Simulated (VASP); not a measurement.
# FeO (I4/mmm) in VASP: further runs

Runs on FeO. Level: PBE. Tasks: single point.

Program: VASP 6.6.1. These are calculated values, not measurements. Logs are shortened: lines on timing, memory, paths and dates and some standing lists are left out, and cuts for length are marked.

### Step 1. The crystal as given

It takes space group I4/mmm (No. 139, tetragonal). The conventional cell has a = 3.204 Å, b = 3.204 Å, c = 4.167 Å, α = 90.00°, β = 90.00°, γ = 90.00°. Around Fe (site symmetry 4/mmm) lie 6 O at 2.08 to 2.27 Å. O (site symmetry 4/mmm) has 6 Fe at 2.08 to 2.27 Å as nearest neighbours.

The cell comes from a database or a generator and needn't be the stable form of this composition.

### Step 2. Single point, PBE, collinear spin, ferromagnetic start

INCAR reads:

```
SYSTEM = FeO
PREC     = Accurate       ! precision mode
ENCUT    = 250            ! plane-wave cutoff, eV
EDIFF    = 1E-6           ! SCF threshold, eV
ISMEAR   = 0              ! smearing method
SIGMA    = 0.05           ! smearing width, eV
LREAL    = .FALSE.        ! projectors in reciprocal space
LASPH    = .TRUE.         ! aspherical terms in the spheres
NELM     = 100            ! most SCF steps
ALGO     = Normal         ! electronic algorithm
ISIF     = 2              ! what is computed and relaxed
LWAVE    = .FALSE.        ! write WAVECAR
LCHARG   = .FALSE.        ! write CHGCAR
ISPIN    = 2              ! spin polarisation
MAGMOM   = 3 0            ! initial moments
LORBIT   = 11             ! projections on sites
LMAXMIX  = 4              ! l up to which the mixer works
GGA      = PE             ! functional
ADDGRID  = .FALSE.
```

KPOINTS reads:

```
Automatic mesh
0
G
  6 6 6
  0 0 0
```

POSCAR reads:

```
FeO
1.0
   -1.6021034130      1.6021034130      2.0833922500
    1.6021034130     -1.6021034130      2.0833922500
    1.6021034130      1.6021034130     -2.0833922500
Fe O
1 1
Direct
    0.0000000000      0.0000000000      0.0000000000
    0.5000000000      0.5000000000      0.0000000000
```

Potentials or basis: VASP PAW PBE potentials, release 64 (Fe, O).

Started as:

```bash
$ cat potpaw_PBE.64/Fe/POTCAR potpaw_PBE.64/O/POTCAR > POTCAR
$ mpirun -np 1 vasp_std > vasp.out
```

OUTCAR:

```text
SYSTEM = FeO
   PREC = Accurate
   ENCUT = 250
   EDIFF = 1E-6
   ISMEAR = 0
   LREAL = .FALSE.
   LASPH = .TRUE.
   NELM = 100
   ISIF = 2
   ISPIN = 2
   LORBIT = 11
   GGA = PE

 Found     30 irreducible k-points:

 Following reciprocal coordinates:
            Coordinates               Weight
  0.000000  0.000000  0.000000      1.000000
  0.166667  0.000000 -0.000000      8.000000
  0.333333 -0.000000  0.000000      8.000000
  0.500000  0.000000 -0.000000      4.000000
  0.166667  0.166667  0.000000      8.000000
  0.333333  0.166667  0.000000     16.000000
   k-points           NKPTS =     30   k-points in BZ     NKDIM =     30   number of bands    NBANDS=     13
   number of dos      NEDOS =    301   number of ions     NIONS =      2
   total plane-waves  NPLWV =   4096
   dimension x,y,z NGX =    16 NGY =   16 NGZ =   16
   dimension x,y,z NGXF=    32 NGYF=   32 NGZF=   32
   ions per type =               1   1
   NGX,Y,Z   is equivalent  to a cutoff of   8.64,  8.64,  8.64 a.u.
   NGXF,Y,Z  is equivalent  to a cutoff of  17.28, 17.28, 17.28 a.u.
 SYSTEM =  FeO
   PREC   = accura    normal or accurate (medium, high low for compatibility)
   ISTART =      0    job   : 0-new  1-cont  2-samecut
   ICHARG =      2    charge: 1-file 2-atom 10-const
   ISPIN  =      2    spin polarized calculation?
   LNONCOLLINEAR =      F non collinear calculations
   LSORBIT =      F    spin-orbit coupling
   LASPH  =      T    aspherical Exc in radial PAW
   ENCUT  =  250.0 eV  18.37 Ry    4.29 a.u.   3.97  3.97  3.97*2*pi/ulx,y,z
   NELM   =    100;   NELMIN=  2; NELMDL= -5     # of ELM steps
   EDIFF  = 0.1E-05   stopping-criterion for ELM
   LREAL  =      F    real-space projection
   EDIFFG = 0.1E-04   stopping-criterion for IOM
   NSW    =      0    number of steps for IOM
   IBRION =     -1    ionic relax: 0-MD 1-quasi-New 2-CG
   NFREE  =      0    steps in history (QN), initial steepest desc. (CG)
   ISIF   =      2    stress and relaxation
   ISYM   =      2    0-nonsym 1-usesym 2-fastsym
   POTIM  = 0.5000    time-step for ionic-motion
   TEBEG  =    0.0;   TEEND  =   0.0 temperature during run
   PSTRESS=    0.0 pullay stress
   NELECT =      14.0000    total number of electrons
   NUPDOWN=      -1.0000    fix difference up-down
   EMIN   =  10.00;   EMAX   =-10.00  energy-range for DOS
   EFERMI =   0.00;   METHOD = LEGACY
   ISMEAR =     0;   SIGMA  =   0.05  broadening in eV -4-tet -1-fermi 0-gaus
   EFERMI_NEDOS =   21; number of points for ismear=-14 and -15
   IALGO  =     38    algorithm
   IMIX   =      4    mixing-type and parameters
     AMIX     =   0.40;   BMIX     =  1.00
     AMIX_MAG =   1.60;   BMIX_MAG =  1.00
  volume/ion in A,a.u.               =      10.70        72.17
  Fermi-wavevector in a.u.,A,eV,Ry     =   1.421391  2.686039 27.488551  2.020352
  Thomas-Fermi vector in A             =   2.542205
   LORBIT       =     11    0 simple, 1 ext, 2 COOP (PROOUT), +10 PAW based schemes
   GGA     = PE    functional components
   LHFCALC =     F    Hartree Fock is set to
   AEXX    =    0.0000 exact exchange contribution
   IVDW    =     0    specifies the selected vdW correction
   LEPSILON=     F    determine dielectric tensor
   LRPA    =     F    only Hartree local field effects (RPA)
 spin polarized calculation
 Gauss-broadening in eV      SIGMA  =   0.05
  energy-cutoff  :      250.00
  volume of cell :       21.39
 maximum number of plane-waves:       206
   NGX =  7   NGY =  7   NGZ =  7

 number of electron      13.9999997 magnetization       4.0092855

 Free energy of the ion-electron system (eV)
  ---------------------------------------------------
  ext. energy  EPLUGINS =         0.00000000
  ---------------------------------------------------
  free energy    TOTEN  =       -15.10910118 eV

  energy without entropy =      -15.10564284  energy(sigma->0) =      -15.10737201

 E-fermi :   5.4821     XC(G=0): -11.7911

 val. band max:        5.4723558543   @ k =  -0.3333   0.5000   0.1667
 cond. band min:       5.4890493501   @ k =   0.3333  -0.0000   0.0000
 fundamental gap:      0.0166934958
 Fermi energy:         5.4821005814

 spin component 1

 k-point     1 :       0.0000    0.0000    0.0000
  band No.  band energies     occupation
      1     -15.1465      1.00000
      2       1.5712      1.00000
      3       1.5712      1.00000
      4       1.7104      1.00000
      5       1.7804      1.00000
      6       1.8368      1.00000
      7       1.9168      1.00000
      8       2.1530      1.00000
      9       2.1530      1.00000
     10       5.2144      1.00000
     11      20.8504      0.00000
     12      22.1687      0.00000
     13      22.1687      0.00000

 k-point     2 :       0.1667    0.0000   -0.0000
  band No.  band energies     occupation
      1     -14.9423      1.00000
      2      -0.0571      1.00000
      3       0.4222      1.00000
      4       0.5340      1.00000
      5       1.7875      1.00000
      6       1.9324      1.00000
      7       2.2014      1.00000
      8       3.3002      1.00000
      9       3.4742      1.00000
     10       6.8091      0.00000
     11      17.5090      0.00000
     12      20.2925      0.00000
     13      21.5936      0.00000

 k-point     3 :       0.3333   -0.0000    0.0000
  band No.  band energies     occupation
      1     -14.4742      1.00000
      2      -2.0454      1.00000
      3      -0.5514      1.00000
      4      -0.4217      1.00000
      5       2.1953      1.00000
      6       2.2138      1.00000
      7       2.6341      1.00000
      8       4.2936      1.00000
      9       4.7840      1.00000
     10       8.7742      0.00000
     11      14.4334      0.00000
     12      17.7545      0.00000
     13      19.6757      0.00000

 k-point     4 :       0.5000    0.0000   -0.0000
  band No.  band energies     occupation
      1     -14.2249      1.00000
      2      -2.8733      1.00000
      3      -0.9309      1.00000
      4      -0.7900      1.00000
      5       2.3503      1.00000
      6       2.4048      1.00000
      7       2.9397      1.00000
      8       4.6541      1.00000
      9       5.2966      1.00000
     10       9.3188      0.00000
     11      13.4925      0.00000
     12      16.7562      0.00000
     13      18.7053      0.00000

 k-point     5 :       0.1667    0.1667    0.0000
  band No.  band energies     occupation
      1     -14.6345      1.00000
      2      -1.4176      1.00000
      3      -0.3725      1.00000
      4       0.1733      1.00000
      5       2.0130      1.00000
      6       2.0618      1.00000
      7       2.6734      1.00000
      8       2.9829      1.00000
      9       4.6401      1.00000
     10       8.6044      0.00000
     11      15.8220      0.00000
     12      17.1847      0.00000
     13      20.9947      0.00000

 k-point     6 :       0.3333    0.1667    0.0000
  band No.  band energies     occupation
      1     -14.2645      1.00000
      2      -2.3458      1.00000
      3      -0.8098      1.00000
      4      -0.6182      1.00000
      5       2.2471      1.00000
      6       2.2988      1.00000
      7       2.8767      1.00000
      8       3.5751      1.00000
      9       5.1206      1.00000
     10      10.3751      0.00000
     11      13.8421      0.00000
     12      15.6430      0.00000
     13      19.1444      0.00000

 [... further k-points ...]

 spin component 2

 k-point     1 :       0.0000    0.0000    0.0000
  band No.  band energies     occupation
      1     -14.6352      1.00000
      2       2.2229      1.00000
      3       2.6879      1.00000
      4       2.6879      1.00000
      5       4.7654      1.00000
      6       4.7654      1.00000
      7       5.0186      1.00000
      8       5.1879      1.00000
      9       5.5955      0.00067
     10       6.5089      0.00000
     11      20.8357      0.00000
     12      22.9688      0.00000
     13      23.0730      0.00000

 k-point     2 :       0.1667    0.0000   -0.0000
  band No.  band energies     occupation
      1     -14.4282      1.00000
      2       0.7306      1.00000
      3       1.7308      1.00000
      4       1.9703      1.00000
      5       5.0455      1.00000
      6       5.1052      1.00000
      7       5.1597      1.00000
      8       6.2704      0.00000
      9       6.2991      0.00000
     10       7.8072      0.00000
     11      18.2319      0.00000
     12      21.3938      0.00000
     13      22.4898      0.00000

 k-point     3 :       0.3333   -0.0000    0.0000
  band No.  band energies     occupation
      1     -13.9546      1.00000
      2      -1.2954      1.00000
      3       0.9012      1.00000
      4       1.0612      1.00000
      5       5.4890      0.42209
      6       5.6372      0.00001
      7       5.6902      0.00000
      8       7.2905      0.00000
      9       7.6722      0.00000
     10       9.5653      0.00000
     11      15.3802      0.00000
     12      18.7535      0.00000
     13      20.6058      0.00000

 k-point     4 :       0.5000    0.0000   -0.0000
  band No.  band energies     occupation
      1     -13.7020      1.00000
      2      -2.1414      1.00000
      3       0.5323      1.00000
      4       0.6824      1.00000
      5       5.6825      0.00000
      6       5.9855      0.00000
      7       6.0819      0.00000
      8       7.7282      0.00000
      9       8.3131      0.00000
     10       9.8246      0.00000
     11      14.5944      0.00000
     12      17.6556      0.00000
     13      19.5752      0.00000

 k-point     5 :       0.1667    0.1667    0.0000
  band No.  band energies     occupation
      1     -14.1161      1.00000
      2      -0.5838      1.00000
      3       1.1196      1.00000
      4       1.2916      1.00000
      5       5.2084      1.00000
      6       5.5570      0.01703
      7       5.7527      0.00000
      8       5.8803      0.00000
      9       7.5065      0.00000
     10       9.6195      0.00000
     11      16.6022      0.00000
     12      18.2764      0.00000
     13      22.1704      0.00000

 k-point     6 :       0.3333    0.1667    0.0000
  band No.  band energies     occupation
      1     -13.7379      1.00000
      2      -1.5704      1.00000
      3       0.4680      1.00000
      4       0.6752      1.00000
      5       5.5011      0.29559
      6       5.8723      0.00000
      7       6.0328      0.00000
      8       6.6975      0.00000
      9       8.1510      0.00000
     10      11.1643      0.00000
     11      14.8319      0.00000
     12      16.6123      0.00000
     13      20.1413      0.00000

 [... further k-points ...]

------------------------ aborting loop because EDIFF is reached ----------------------------------------

  FORCE on cell =-STRESS in cart. coord.  units (eV):
  Direction    XX          YY          ZZ          XY          YZ          ZX
  --------------------------------------------------------------------------------------
  -------------------------------------------------------------------------------------
  Total      -12.4637531    -12.4637531    -11.6817720      0.0000000      0.0000000      0.0000000
  in kB     -933.5708697   -933.5708697   -874.9982398      0.0000000      0.0000000      0.0000000
  external PRESSURE =    -914.0466598 kB  Pullay stress =       0.0000000 kB

 VOLUME and BASIS-vectors are now :
 -----------------------------------------------------------------------------
  energy-cutoff  :      250.00
  volume of cell :       21.39
      direct lattice vectors                 reciprocal lattice vectors
    -1.602103413  1.602103413  2.083392250     0.000000000  0.312089717  0.239993213
     1.602103413 -1.602103413  2.083392250     0.312089717  0.000000000  0.239993213
     1.602103413  1.602103413 -2.083392250     0.312089717  0.312089717  0.000000000

 POSITION                                       TOTAL-FORCE (eV/Angst)
 -----------------------------------------------------------------------------------
      0.00000      0.00000      0.00000        -0.000000      0.000000     -0.000000
      0.00000      0.00000      2.08339         0.000000     -0.000000      0.000000
 -----------------------------------------------------------------------------------
    total drift:                               -0.000000     -0.000000      0.000000

  FREE ENERGIE OF THE ION-ELECTRON SYSTEM (eV)
  ---------------------------------------------------
  free  energy   TOTEN  =       -15.1091011831 eV

  energy  without entropy=      -15.1056428371  energy(sigma->0) =      -15.10737201

 total charge

# of ion       s       p       d       tot
------------------------------------------
    1        0.278   0.326   6.077   6.681
    2        1.746   3.528   0.000   5.275
--------------------------------------------------
tot          2.024   3.854   6.077  11.955

 magnetization (x)

# of ion       s       p       d       tot
------------------------------------------
    1        0.032   0.021   3.584   3.637
    2        0.029   0.269   0.000   0.298
--------------------------------------------------
tot          0.061   0.290   3.584   3.935
```

Wall time 8.3 s (1 thread of Intel Xeon Platinum 8488C (Sapphire Rapids), shared host); peak memory 0.11 GiB.

The run converged, but a check on its numbers failed (symmetry, net force, bounds or a known fault of this set-up), so they aren't taken as properties of the crystal.

Caveat: the k mesh is coarse (spacing up to 0.46 Å⁻¹), so the values aren't converged; the cutoff lies under the usual one of these potentials, so the numbers hold a large basis-set error; the pressure on the cell as given is tens of GPa; a cell with one magnetic atom can't hold antiferromagnetic order, which such compounds often take; semilocal functionals often make such compounds metallic where correlation or magnetic order opens a gap, which also shifts bond lengths.

[end of part 1 of 2]
